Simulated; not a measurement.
Method: DFT PBE, scalar-relativistic, plane waves, PAW. All cells share a 420 eV cutoff and Γ-centred k meshes spaced about 0.3 Å⁻¹ or finer (0.25 for metals, 2π included). Collinear spin where magnetic atoms keep a moment.

Temperature and zero-point effects are left out.

Compare these two cells of CoPdO2, each relaxed at this level.

A. (ferromagnetic moments up to 0.4 μB)

```xyz
4
Lattice="2.7922 0.0000 0.0000 -1.3961 2.4181 0.0000 0.0000 0.0000 6.4509" Properties=species:S:1:pos:R:3 pbc="T T T"
Co    0.0000    0.0000    0.0000
Pd    0.0000    0.0000    3.2254
O     1.3961    0.8060    0.9854
O     0.0000    1.6121    5.4654
```

B. (ferromagnetic moments up to 0.2 μB)

```xyz
4
Lattice="1.3895 0.8022 6.4429 -1.3895 0.8022 6.4429 0.0000 -1.6044 6.4429" Properties=species:S:1:pos:R:3 pbc="T T T"
Co    0.0000    0.0000    0.0000
Pd    0.0000    0.0000    9.6643
O     0.0000    0.0000   13.8852
O     0.0000    0.0000    5.4435
```

Question: Which is lower in energy, and by how much?

Answer: B is lower, by 16 meV/atom. A has space group P-3m1 (No. 164), 10.9 Å³/atom and no gap on its mesh; B has the layered alpha-NaFeO2 type, space group R-3m (No. 166), 10.8 Å³/atom and no gap. Counting O atoms around Co and Pd (those within 1.25 times the shortest such distance or 1.15 times the sum of covalent radii; the shortest distance is added where it is long for a bond), A has Co 6, Pd 6 from 2.8 Å and B has Co 6, Pd 6 from 2.7 Å. Both come from trial cells of a structure search. A cell as deposited in COD, relaxed alike to delafossite type, R-3m, lies 0.35 eV/atom below the lower of the two.

For metals, differences of a few meV/atom aren't resolved. No Hubbard U is applied to the 3d shell of Co. Another magnetic order may lie lower. In such compounds a missing gap is often an artefact of a semilocal functional without U, since the open shell pins the Fermi level. B has imaginary phonons (to 68i cm⁻¹ on its k mesh, which matters in a metal), so it may be a saddle point. Other cells relaxed within their symmetry can be saddle points.

The 16 meV/atom between A and B is small beside the 0.35 eV/atom by which the delafossite cell lies below both, in line with the known structure of PdCoO2. A and B share compact CoO2 layers and differ mainly in how these are stacked, so the local bonding barely changes. Their common weakness is the Pd site: six oxygens at 2.7 to 2.8 Å are too distant for normal Pd–O bonds, so the nominal octahedron is only weakly bonding. Delafossite stacking instead gives monovalent Pd two short, collinear bonds to oxygen, which suit a d9 ion through mixing of its 4d z² and 5s orbitals. This probably accounts for most of the energy gain.

The small moments suggest largely low-spin trivalent Co, with a filled t2g shell, rather than high-spin Co. Metallic character is not suspect in itself here, since delafossite PdCoO2 is a well-known, highly conducting metal whose carriers come mainly from the Pd sheets. The order of A and B therefore ranks two unfavourable stackings and doesn't identify the ground state.

Wall times, where recorded: PBE cell relaxation (3 runs, 4 atoms), 98 s to 5.1 min each on one thread; PBE phonon run, 13 min on 3 threads. They ran on Arm Neoverse V1. Launch command of the longest: `dft run input.yaml --threads 3 --pin off --max-ram 7680MiB --backend cpu --events-out ev --progress --plain --runs-dir out`. Each time covers all that its run computed. The hosts were shared, so the times are rough. The program was a development build.
